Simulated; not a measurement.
The elements of this relaxed crystal are hidden behind letters.

```
lattice vectors (Å)
  -3.3199    3.3199    2.6519
   3.3199   -3.3199    2.6519
   3.3199    3.3199   -2.6519
fractional positions
X 0.3448 0.1552 0.5000
X 0.8448 0.3448 0.1896
X 0.6552 0.8448 0.5000
X 0.1552 0.6552 0.8104
Z 0.2500 0.2500 0.0000
Z 0.7500 0.7500 0.0000
```

All numbers below come from DFT PBE, scalar-relativistic, plane waves, PAW. Settings of the last relaxation (6-atom cell): 420 eV, 10×10×10 k points, Gaussian smearing of 0.10 eV, no spin polarisation.

| Item | Value |
| --- | --- |
| Space group | I4/mcm (No. 140) |
| Conventional cell | a = 6.640 Å, c = 5.304 Å |
| Volume per atom | 19.49 Å³ |
| Density | 12.20 g/cm³ |
| Energy over the elements | −0.65 eV/atom |
| Gap on the 10×10×10 mesh of the 6-atom cell | 0 eV (a metal) |

Energies are uncorrected and count from the elements' standard states at the same level.

Problem. X is a d-block element of period 6 and Z is a p-block element of period 4. Which elements are they?

Solution. X = Hf, Z = Ge, so the formula is Hf2Ge. Density times volume gives a mean mass of 12.20 × 19.49/1.6605 = 143.2 u per atom, and this set has 143.2 u. Hf is surrounded by 4 Ge at 2.84 Å, 1 Hf at 2.91 Å, 6 Hf at 3.19–3.36 Å and 4 Hf at 3.55 Å; Ge has 2 Ge at 2.65 Å and 8 Hf at 2.84 Å. Other sets within the hints have nearly the same mass, so mass alone doesn't settle it; this one was computed.

Spin–orbit coupling, which can matter for Hf, is left out. A structure relaxed within its symmetry needn't be a true minimum.

Wall time of the runs with 6 atoms in the input, where recorded: PBE single point, 7.7 s; PBE cell relaxation, 6.6 min. They ran on one thread of Arm Neoverse V1. Launch command: `dft run input.yaml --threads 1 --pin off --max-ram 2560MiB --backend cpu --events-out ev --progress --plain --runs-dir out`. This isn't a like-for-like benchmark. The hosts were shared, and the program was a development build.
